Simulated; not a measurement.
Crystal: CsLuS2.

```
Lu Cs S
1.0
     1.99402    1.15125    8.04513
    -1.99402    1.15125    8.04513
     0.00000   -2.30249    8.04513
Lu Cs S
1 1 2
Direct
  0.50000 0.50000 0.50000
  0.00000 0.00000 0.00000
  0.22592 0.22592 0.22592
  0.77408 0.77408 0.77408
```

The cell comes from a database or a generator and needn't be the stable form of this composition.

Program: an electronic-structure code. Alike in all runs: task band structure; potentials or basis built-in PAW; no spin polarisation; cell as given; k mesh 5 × 5 × 5; smearing fermi-dirac 0.05 eV. Hardware: 2 threads of Arm Neoverse V1 (shared host).

Order these runs on this cell by their wall time, lowest first.
A. level HSE06; cutoff (eV) 420; points for each segment of the path 4
B. level r2SCAN; cutoff (eV) 500; points for each segment of the path 14
C. level PBEsol; cutoff (eV) 420; points for each segment of the path 14

C (7.9 s), B (16 s), A (940 s).
